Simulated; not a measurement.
## MnIr: band structure with PBEsol

The system is MnIr.

```
Ir Mn
1.0
     1.32460    0.76476    4.23986
    -1.32460    0.76476    4.23986
     0.00000   -1.52951    4.23986
Ir Mn
1 1
Cartesian
  0.0000 0.0000 0.0000
  0.0000 0.0000 6.3598
```

The cell comes from a database or a generator and needn't be the stable form of this composition.

```json
{
 "Program": "unnamed code",
 "Task": "band structure",
 "Functional": "PBEsol",
 "Potentials or basis": "all-electron LAPW, scalar-relativistic",
 "Cutoff": "300 eV (chosen from the basis error)",
 "Basis error allowed": "0.001 eV/atom",
 "k mesh": "12 × 12 × 12",
 "Occupations": "fermi-dirac, width 0.05 eV",
 "Spin": "collinear spin, ferromagnetic start",
 "Starting moments": "[0.6, 4.0] μB"
}
```

```yaml
Pressure: -7.7 GPa
Band_gap_along_the_path: none (metal or under the smearing width)
Net_moment: 1.20 μB per cell
Absolute_moment: 1.37 μB per cell
Site_moments: Ir -0.06; Mn +1.26 μB
```

Stress tensor (GPa, compression positive):
```
-7.47  0.00  0.00
 0.00 -7.47  0.00
 0.00  0.00 -8.23
```

Levels at the corners of the path, in eV from the Fermi level:
Spin up:
```
point  band 26  band 27  band 28  band 29  band 30  band 31
    Γ    -2.09    -2.03    -0.58    -0.58    -0.12     1.07
    L    -1.88    -1.52    -0.95     0.65     1.69     3.03
   B1    -1.84    -0.89    -0.86     0.61     0.92     5.58
```
Spin down:
```tsv
point	band 25	band 26	band 27	band 28	band 29	band 30
Γ	-1.62	-1.62	-1.34	0.01	0.59	0.59
L	-2.24	-1.56	-1.06	0.38	1.67	1.89
B1	-3.67	-1.10	0.12	0.25	1.43	1.55
```

Wall time 120 s on 2 threads of Intel(R) Xeon(R) Processor @ 2.70GHz, on a shared host, peak memory 1.2 GiB.

Caveat: spin-orbit coupling is left out, which moves the levels of the heavy elements; the moment fell far below its start of 4 μB, so a state of higher moment may lie lower in energy.
